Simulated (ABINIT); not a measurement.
# Ti2SnC (P6_3/mmc) in ABINIT: reference runs

How does Ti2SnC come out in PBE? The cell is run as given and disturbed.

Program: ABINIT 10.8.3 (patched build). These are calculated values, not measurements. Logs are shortened: lines on timing, memory, paths and dates and some standing lists are left out, and cuts for length are marked. The log counts tension as positive stress, the text compression.

## (1) Starting point

It takes space group P6_3/mmc (No. 194, hexagonal). The conventional cell has a = 3.170 Å, b = 3.170 Å, c = 13.695 Å, α = 90.00°, β = 90.00°, γ = 120.00°. Around Sn (site symmetry -6m2) lie 6 Ti at 2.95 Å and 6 Sn at 3.17 Å. Ti (site symmetry 3m) is surrounded by 3 C at 2.14 Å. Around C (site symmetry -3m) lie 6 Ti at 2.14 Å.

The cell comes from a database or a generator and needn't be the stable form of this composition.

## (2) Single point, PBE

File run.abi:

```
# Pseudopotentials
pp_dirpath "./"
pseudos "Sn.GGA_PBE-JTH.xml, Ti.GGA_PBE-JTH.xml, C.GGA_PBE-JTH.xml"

# Structure
structure "poscar:POSCAR"
natom 8

# Plane-wave basis
ecut 22.0
pawecutdg 44.0
pawxcdev 0

# k points
kptopt 1
ngkpt 10 10 2
nshiftk 1
shiftk 0.0 0.0 0.0

# Exchange and correlation
ixc 11

# Bands and occupations
nband 51
occopt 3
tsmear 0.05 eV

# SCF cycle
nstep 100
tolvrs 1.0e-9

# Output
iomode 3
prtwf 0
prteig 0
prtebands 0
enunit 2
prtden 1
prtvha 1
prtvclmb 1
prtpot 1
```

File POSCAR:

```
Ti2SnC
1.0
    3.1701730170      0.0000000000      0.0000000000
   -1.5850865085      2.7454503671      0.0000000000
    0.0000000000      0.0000000000     13.6952021000
Sn Ti C
2 4 2
Direct
    0.6666666667      0.3333333333      0.2500000000  Sn
    0.3333333333      0.6666666667      0.7500000000  Sn
    0.6666666667      0.3333333333      0.9186563400  Ti
    0.6666666667      0.3333333333      0.5813436600  Ti
    0.3333333333      0.6666666667      0.4186563400  Ti
    0.3333333333      0.6666666667      0.0813436600  Ti
    0.0000000000      0.0000000000      0.5000000000  C
    0.0000000000      0.0000000000      0.0000000000  C
```

Potentials or basis: JTH PAW PBE v2.0.

The run is started by

```
mpirun --bind-to none -np 4 abinit run.abi > log 2>&1
```

run.abo:

```text
.Version 10.8.3 of ABINIT
 Symmetries : space group P6_3/m m c (#194); Bravais hP (primitive hexag.)
================================================================================
 Values of the parameters that define the memory need of the present run
     intxc =       0    ionmov =       0      iscf =      17    lmnmax =      18
     lnmax =       6     mgfft =     120  mpssoang =       3    mqgrid =    7728
     natom =       8  nloc_mem =       2    nspden =       1   nspinor =       1
    nsppol =       1      nsym =      24    n1xccc =       1    ntypat =       3
    occopt =       3   xclevel =       2
       mpw =        3980          nfft =       87480          nkpt =          28
Pmy_natom=         2
 PAW method is used; the additional fine FFT grid is defined by:
   mgfftf=       160    nfftf =    207360
================================================================================
================================================================================

--------------------------------------------------------------------------------
------------- Echo of variables that govern the present computation ------------
--------------------------------------------------------------------------------
 -outvars: echo values of preprocessed input variables --------
            acell      1.0000000000E+00  1.0000000000E+00  1.0000000000E+00 Bohr
              amu      1.18710000E+02  4.78800000E+01  1.20110000E+01
             ecut      2.20000000E+01 Hartree
           enunit           2
              ixc          11
         kptrlatt       10    0    0      0   10    0      0    0    2
          kptrlen      5.17603624E+01
            natom           8
            nband          51
            ngfft          27      27     120
          ngfftdg          36      36     160
             nkpt          28
            nstep         100
             nsym          24
           ntypat           3
           occopt           3
        pawecutdg      4.40000000E+01 Hartree
         pawxcdev           0
        prtebands           0
           prteig           0
           prtpot           1
         prtvclmb           1
           prtvha           1
            prtwf           0
            rprim      5.9907587739E+00  0.0000000000E+00  0.0000000000E+00
                      -2.9953793869E+00  5.1881492861E+00  0.0000000000E+00
                       0.0000000000E+00  0.0000000000E+00  2.5880181208E+01
          spgroup         194
           tolvrs      1.00000000E-09
           tsmear      1.83746611E-03 Hartree
            typat      1  1  2  2  2  2  3  3
           useylm           1
           xangst      1.5850865085E+00  9.1515012237E-01  3.4238005250E+00
                      -3.7090998419E-16  1.8303002447E+00  1.0271401575E+01
                       1.5850865085E+00  9.1515012237E-01  1.2581184237E+01
                       1.5850865085E+00  9.1515012237E-01  7.9616189133E+00
                      -3.7090998419E-16  1.8303002447E+00  5.7335831867E+00
                      -3.7090998419E-16  1.8303002447E+00  1.1140178633E+00
                      -1.7597995378E-16 -3.0480622105E-16  6.8476010500E+00
                      -1.7597995378E-16 -3.0480622105E-16  0.0000000000E+00
            xcart      2.9953793869E+00  1.7293830954E+00  6.4700453020E+00
                      -7.0091828749E-16  3.4587661907E+00  1.9410135906E+01
                       2.9953793869E+00  1.7293830954E+00  2.3774992547E+01
                       2.9953793869E+00  1.7293830954E+00  1.5045279265E+01
                      -7.0091828749E-16  3.4587661907E+00  1.0834901943E+01
                      -7.0091828749E-16  3.4587661907E+00  2.1051886609E+00
                      -3.3255391629E-16 -5.7600027926E-16  1.2940090604E+01
                      -3.3255391629E-16 -5.7600027926E-16  0.0000000000E+00
             xred      6.6666666667E-01  3.3333333333E-01  2.5000000000E-01
                       3.3333333333E-01  6.6666666667E-01  7.5000000000E-01
                       6.6666666667E-01  3.3333333333E-01  9.1865634000E-01
                       6.6666666667E-01  3.3333333333E-01  5.8134366000E-01
                       3.3333333333E-01  6.6666666667E-01  4.1865634000E-01
                       3.3333333333E-01  6.6666666667E-01  8.1343660000E-02
                      -1.1102230246E-16 -1.1102230246E-16  5.0000000000E-01
                      -1.1102230246E-16 -1.1102230246E-16  0.0000000000E+00
            znucl       50.00000   22.00000    6.00000

[... 187 lines left out ...]
    7      0.00000000000000     0.00000000000000    -0.00000000000000
    8      0.00000000000000     0.00000000000000    -0.00000000000000
 frms,max,avg= 6.9907845E-04 1.7123855E-03   0.000E+00  0.000E+00  0.000E+00 h/b

 cartesian forces (eV/Angstrom) at end:
    1     -0.00000000000000     0.00000000000000    -0.00000000000000
    2      0.00000000000000    -0.00000000000000    -0.00000000000000
    3     -0.00000000000000    -0.00000000000000     0.08805440271742
    4      0.00000000000000     0.00000000000000    -0.08805440271742
    5     -0.00000000000000    -0.00000000000000     0.08805440271742
    6      0.00000000000000     0.00000000000000    -0.08805440271742
    7      0.00000000000000     0.00000000000000    -0.00000000000000
    8      0.00000000000000     0.00000000000000    -0.00000000000000
 frms,max,avg= 3.5948059E-02 8.8054403E-02   0.000E+00  0.000E+00  0.000E+00 e/A
 length scales=  1.000000000000  1.000000000000  1.000000000000 bohr
              =  0.529177210544  0.529177210544  0.529177210544 angstroms
 Fermi (or HOMO) energy (hartree) =   0.32431   Average Vxc (hartree)=  -0.42430
 Eigenvalues (hartree) for nkpt=  28  k points:
 kpt#   1, nband= 51, wtk=  0.00500, kpt=  0.0000  0.0000  0.0000 (reduced coord)
  -1.77101   -1.77101   -1.76836   -1.76836   -0.90812   -0.90800   -0.89497   -0.89485
  -0.89317   -0.89317   -0.89317   -0.89317   -0.89097   -0.89097   -0.89097   -0.89097
  -0.46916   -0.46916   -0.46916   -0.46916   -0.46534   -0.46533   -0.46045   -0.46045
  -0.46045   -0.46045   -0.11012   -0.09379   -0.07570   -0.04905    0.10426    0.14890
   0.18546    0.21932    0.21932    0.22022    0.22022    0.23190    0.33556    0.33556
   0.33591    0.33591    0.33612    0.34255    0.36736    0.36736    0.37243    0.37243
   0.40220    0.40233    0.40284
      occupation numbers for kpt#   1
   2.00000    2.00000    2.00000    2.00000    2.00000    2.00000    2.00000    2.00000
   2.00000    2.00000    2.00000    2.00000    2.00000    2.00000    2.00000    2.00000
   2.00000    2.00000    2.00000    2.00000    2.00000    2.00000    2.00000    2.00000
   2.00000    2.00000    2.00000    2.00000    2.00000    2.00000    2.00000    2.00000
   2.00000    2.00000    2.00000    2.00000    2.00000    2.00000    0.00438    0.00438
   0.00363    0.00363    0.00323    0.00010    0.00000    0.00000    0.00000    0.00000
   0.00000    0.00000    0.00000
 prteigrs : prtvol=0 or 1, do not print more k-points.

 Fermi (or HOMO) energy (eV) =   8.82503   Average Vxc (eV)= -11.54590
 Eigenvalues (   eV  ) for nkpt=  28  k points:
 kpt#   1, nband= 51, wtk=  0.00500, kpt=  0.0000  0.0000  0.0000 (reduced coord)
 -48.19172  -48.19164  -48.11963  -48.11956  -24.71107  -24.70793  -24.35346  -24.35003
 -24.30445  -24.30445  -24.30442  -24.30442  -24.24443  -24.24443  -24.24440  -24.24440
 -12.76652  -12.76652  -12.76650  -12.76650  -12.66253  -12.66224  -12.52951  -12.52951
 -12.52949  -12.52949   -2.99642   -2.55211   -2.05977   -1.33468    2.83698    4.05188
   5.04674    5.96799    5.96799    5.99237    5.99237    6.31024    9.13107    9.13107
   9.14054    9.14054    9.14631    9.32121    9.99647    9.99649   10.13439   10.13442
  10.94431   10.94791   10.96192
 prteigrs : prtvol=0 or 1, do not print more k-points.

--- !EnergyTerms
iteration_state     : {dtset: 1, }
comment             : Components of total free energy in Hartree
kinetic             :  6.11792711454587E+01
hartree             :  9.09486347933490E+01
xc                  : -3.11894291865074E+01
Ewald energy        : -2.91621255799176E+02
psp_core            :  1.69354610213125E+01
local_psp           : -2.64110411180110E+02
PAW spherical_terms :  3.21215541846674E+01
internal            : -3.85736175021006E+02
'-kT*entropy'       : -1.09334814513354E-03
total_energy        : -3.85737268369151E+02
total_energy_eV     : -1.04964457990626E+04
...

--- !EnergyTermsDC
iteration_state     : {dtset: 1, }
comment             : '"Double-counting" decomposition of free energy'
band_energy         : -3.97433623767065E+01
Ewald energy        : -2.91621255799176E+02
psp_core            :  1.69354610213125E+01
xc_dc               : -9.38427118636320E+01
PAW spherical_terms :  2.25356949953192E+01
internal            : -3.85736174022882E+02
'-kT*entropy'       : -1.09334814513354E-03
total_energy_dc     : -3.85737267371028E+02
total_energy_dc_eV  : -1.04964457719023E+04
...

--- !EnergyTermsWithPAWCore
iteration_state     : {dtset: 1, }
comment             : 'Components of total free energy, including PAW core contributions'
Total energy        : -1.58463407885642E+04
Total energy DC     : -1.58463407875661E+04
Total energy (eV)   : -4.31200899783064E+05
Total energy DC (eV): -4.31200899755904E+05
...

 Cartesian components of stress tensor (hartree/bohr^3)
  sigma(1 1)= -3.51036282E-05  sigma(3 2)=  0.00000000E+00
  sigma(2 2)= -3.51036279E-05  sigma(3 1)=  0.00000000E+00
  sigma(3 3)= -7.77619831E-05  sigma(2 1)=  0.00000000E+00

-Cartesian components of stress tensor (GPa)         [Pressure=  1.4511E+00 GPa]
- sigma(1 1)= -1.03278440E+00  sigma(3 2)=  0.00000000E+00
- sigma(2 2)= -1.03278439E+00  sigma(3 1)=  0.00000000E+00
- sigma(3 3)= -2.28783653E+00  sigma(2 1)=  0.00000000E+00

== END DATASET(S) ==============================================================
================================================================================

 -outvars: echo values of variables after computation  --------
            acell      1.0000000000E+00  1.0000000000E+00  1.0000000000E+00 Bohr
           etotal     -3.8573726737E+02
            fcart     -2.8091654630E-30  9.7312346176E-30 -0.0000000000E+00
                       8.4274963890E-30 -9.7312346176E-30 -0.0000000000E+00
                      -2.5282489167E-29 -1.6218724363E-29  1.7123854987E-03
                       1.4045827315E-30  1.2164043272E-29 -1.7123854987E-03
                      -1.4045827315E-30 -2.4328086544E-30  1.7123854987E-03
                       2.8091654630E-30  0.0000000000E+00 -1.7123854987E-03
                       8.4274963890E-30  3.2437448725E-30 -0.0000000000E+00
                       8.4274963890E-30  3.2437448725E-30 -0.0000000000E+00
            rprim      5.9907587739E+00  0.0000000000E+00  0.0000000000E+00
                      -2.9953793869E+00  5.1881492861E+00  0.0000000000E+00
                       0.0000000000E+00  0.0000000000E+00  2.5880181208E+01
           strten     -3.5103628160E-05 -3.5103627946E-05 -7.7761983111E-05
                       0.0000000000E+00  0.0000000000E+00  0.0000000000E+00
           xangst      1.5850865085E+00  9.1515012237E-01  3.4238005250E+00
                      -3.7090998419E-16  1.8303002447E+00  1.0271401575E+01
                       1.5850865085E+00  9.1515012237E-01  1.2581184237E+01
                       1.5850865085E+00  9.1515012237E-01  7.9616189133E+00
                      -3.7090998419E-16  1.8303002447E+00  5.7335831867E+00
                      -3.7090998419E-16  1.8303002447E+00  1.1140178633E+00
                      -1.7597995378E-16 -3.0480622105E-16  6.8476010500E+00
                      -1.7597995378E-16 -3.0480622105E-16  0.0000000000E+00
             xred      6.6666666667E-01  3.3333333333E-01  2.5000000000E-01
                       3.3333333333E-01  6.6666666667E-01  7.5000000000E-01
                       6.6666666667E-01  3.3333333333E-01  9.1865634000E-01
                       6.6666666667E-01  3.3333333333E-01  5.8134366000E-01
                       3.3333333333E-01  6.6666666667E-01  4.1865634000E-01
                       3.3333333333E-01  6.6666666667E-01  8.1343660000E-02
                      -1.1102230246E-16 -1.1102230246E-16  5.0000000000E-01
                      -1.1102230246E-16 -1.1102230246E-16  0.0000000000E+00
 Calculation completed.
```

Run time: 89 s. Hardware: 4 MPI ranks of Arm Neoverse V2, shared host; peak memory 0.68 GiB.

Results:

- Free energy: -10496.4458 eV
- Pressure: 1.5 GPa
- Largest force: 0.088 eV/Å
- Band gap on the k mesh: none (metal or under the smearing width)
- Valence electrons inside the program's atomic spheres: Sn 12.10; Ti 10.26; C 2.43

Forces on the atoms (eV/Å):
```
Sn   0.000  0.000  0.000
Sn   0.000  0.000  0.000
Ti   0.000  0.000  0.088
Ti   0.000  0.000 -0.088
Ti   0.000  0.000  0.088
Ti   0.000  0.000 -0.088
C    0.000  0.000  0.000
C    0.000  0.000  0.000
```

Levels at points of the mesh, in eV from the Fermi level:
| k point | band 40 | band 41 | band 42 | band 43 | band 44 | band 45 |
| --- | --- | --- | --- | --- | --- | --- |
| (0.00, 0.00, 0.00) | 0.31 | 0.32 | 0.32 | 0.32 | 0.50 | 1.17 |
| (0.50, 0.00, 0.00) | -2.01 | -1.58 | -1.56 | 1.09 | 1.18 | 1.49 |
| (0.00, 0.00, 0.50) | 0.31 | 0.31 | 0.31 | 0.42 | 0.42 | 1.24 |
| (0.50, 0.00, 0.50) | -2.06 | -1.57 | -1.57 | 1.30 | 1.30 | 1.41 |

## (3) Single point, PBE

File run.py:

```python
import json, os
import numpy as np
from ase.units import GPa
from ase.calculators.abinit import Abinit, AbinitProfile
from ase.io import read

atoms = read('Ti2SnC.xyz')

profile = AbinitProfile(command='mpirun --bind-to none -np 4 abinit', pp_paths=[os.path.abspath('pseudos')])
params = dict(
    pps='pawxml', xc='PBE',
    ecut=598.6505,
    pawecutdg=1197.301,
    pawxcdev=0,
    kptopt=1,
    ngkpt=[10, 10, 2],
    nshiftk=1,
    shiftk=[0.0, 0.0, 0.0],
    ixc=11,
    nband=51,
    occopt=3,
    tsmear=0.05,
    nstep=100,
    tolvrs=1e-09,
    prtwf=0,
    prtden=0,
)

atoms.calc = Abinit(profile=profile, directory='run', **params)
energy = atoms.get_potential_energy()
forces = atoms.get_forces()
stress = atoms.get_stress()
print(f'energy {energy:.6f} eV')
print('forces (eV/A)')
print(np.round(forces, 5))
print('stress (GPa, Voigt, tension positive)', np.round(stress / GPa, 4))
json.dump(dict(energy=energy, forces=forces.tolist(), stress=stress.tolist(), cell=atoms.cell.tolist(), frac=atoms.get_scaled_positions(wrap=False).tolist()), open('results.json', 'w'))
```

File Ti2SnC.xyz:

```xyz
8
Lattice="3.1701730170 0.0000000000 0.0000000000 -1.5850865085 2.7454503671 0.0000000000 0.0000000000 0.0000000000 13.6952021000" Properties=species:S:1:pos:R:3 pbc="T T T"
Sn     1.5850865087      0.9151501223      3.4238005250
Sn    -0.0000000002      1.8303002448     10.2714015750
Ti     1.5850865087      0.9151501223     12.5811842367
Ti     1.5850865087      0.9151501223      7.9616189133
Ti    -0.0000000002      1.8303002448      5.7335831867
Ti    -0.0000000002      1.8303002448      1.1140178633
C      0.0000000000      0.0000000000      6.8476010500
C      0.0000000000      0.0000000000      0.0000000000
```

Potentials or basis: JTH PAW PBE v2.0.

The run is started by

```
python run.py
```

It took 91 s on 4 threads of Arm Neoverse V2, shared host; peak memory 0.64 GiB.

It converged, with:

```yaml
Free_energy: -10496.4458 eV
Pressure: 1.5 GPa
Largest_force: 0.088 eV/Å
Band_gap_on_the_k_mesh: none (metal or under the smearing width)
Valence_electrons_inside_the_program's_atomic_spheres: Sn 12.10; Ti 10.26; C 2.43
```

Forces on the atoms (eV/Å):
```
Sn   0.000  0.000  0.000
Sn   0.000  0.000  0.000
Ti   0.000  0.000  0.088
Ti   0.000  0.000 -0.088
Ti   0.000  0.000  0.088
Ti   0.000  0.000 -0.088
C    0.000  0.000  0.000
C    0.000  0.000  0.000
```

Stress tensor (GPa, compression positive):
```
1.03 0.00 0.00
0.00 1.03 0.00
0.00 0.00 2.29
```

Levels at points of the mesh, in eV from the Fermi level:
```tsv
k point	band 39	band 40	band 41	band 42	band 43	band 44	band 45	band 46
(0.00, 0.00, 0.00)	0.31	0.31	0.32	0.32	0.32	0.50	1.17	1.17
(0.50, 0.00, 0.00)	-2.11	-2.01	-1.58	-1.56	1.09	1.18	1.49	1.87
(0.00, 0.00, 0.50)	0.31	0.31	0.31	0.31	0.42	0.42	1.24	1.24
(0.50, 0.00, 0.50)	-2.06	-2.06	-1.57	-1.57	1.30	1.30	1.41	1.41
```

## (4) Single point, PBE (atoms moved at random, drawn with an rms of 0.05 Å)

File run.abi:

```
# Pseudopotentials
pp_dirpath "./"
pseudos "Sn.GGA_PBE-JTH.xml, Ti.GGA_PBE-JTH.xml, C.GGA_PBE-JTH.xml"

# Structure
acell 3.170173017 3.170173017 13.6952021 Angstrom
rprim
     1.0000000000     0.0000000000     0.0000000000
    -0.5000000000     0.8660254038     0.0000000000
     0.0000000000     0.0000000000     1.0000000000
ntypat 3
znucl 50 22 6
natom 8
typat 1 1 2 2 2 2 3 3
xred
     0.6675380000     0.3317720000     0.2525620000
     0.3490020000     0.6674350000     0.7525490000
     0.6691500000     0.3282580000     0.9181140000
     0.6625530000     0.3113090000     0.5820690000
     0.3281440000     0.6548670000     0.4187900000
     0.3196700000     0.6563100000     0.0803570000
    -0.0024780000     0.0051410000     0.4998970000
    -0.0030630000     0.0026700000     0.0019690000
chkprim 0
chksymtnons 0
tolsym 1.0e-6

# Plane-wave basis
ecut 22.0
pawecutdg 44.0
pawxcdev 0

# k points
kptopt 1
ngkpt 10 10 2
nshiftk 1
shiftk 0.0 0.0 0.0

# Exchange and correlation
ixc 11

# Bands and occupations
nband 51
occopt 3
tsmear 0.00183747

# SCF cycle
nstep 100
tolvrs 1.0e-9

# Output
iomode 3
prtwf 0
prtden 0
prteig 0
prtebands 0
enunit 1
prtvol 2
```

The run is started by

```
mpirun --bind-to none -np 4 abinit run.abi > log 2>&1
```

Wall time 6.7 min (4 MPI ranks of Arm Neoverse V2, shared host); peak memory 0.96 GiB.

The run converged. Its results:

```
Free energy                                           : -10496.3754 eV
Pressure                                              : 1.7 GPa
Largest force                                         : 0.943 eV/Å
Band gap on the k mesh                                : none (metal or under the smearing width)
Valence electrons inside the program's atomic spheres : Sn 12.08, 12.09; Ti 10.26, 10.28; C 2.44
```

Forces in eV/Å, atoms in the order of the input:
```
Sn  -0.033 -0.043 -0.358
Sn  -0.095 -0.060 -0.324
Ti  -0.220  0.137  0.426
Ti  -0.291  0.582 -0.037
Ti  -0.101  0.339  0.232
Ti   0.169  0.307  0.388
C    0.430 -0.835  0.086
C    0.143 -0.426 -0.414
```

Stress tensor (GPa, compression positive):
```
 1.21 -0.16  0.22
-0.16  1.34  0.42
 0.22  0.42  2.58
```

Levels at points of the mesh, in eV from the Fermi level:
```csv
k point,band 39,band 40,band 41,band 42,band 43,band 44,band 45,band 46
"(0.00, 0.00, 0.00)",0.27,0.30,0.31,0.32,0.35,0.50,1.14,1.18
"(0.50, 0.00, 0.00)",-2.10,-2.00,-1.55,-1.53,1.08,1.17,1.47,1.81
"(0.00, 0.50, 0.00)",-2.12,-2.01,-1.58,-1.54,1.09,1.18,1.49,1.81
"(0.50, 0.50, 0.00)",-2.12,-2.01,-1.59,-1.55,1.08,1.19,1.49,1.84
"(0.00, 0.00, 0.50)",0.29,0.30,0.30,0.32,0.40,0.44,1.19,1.20
"(0.50, 0.00, 0.50)",-2.07,-2.03,-1.54,-1.53,1.26,1.30,1.38,1.43
"(0.00, 0.50, 0.50)",-2.08,-2.05,-1.57,-1.54,1.27,1.33,1.39,1.42
"(0.50, 0.50, 0.50)",-2.09,-2.05,-1.58,-1.56,1.27,1.31,1.38,1.46
```
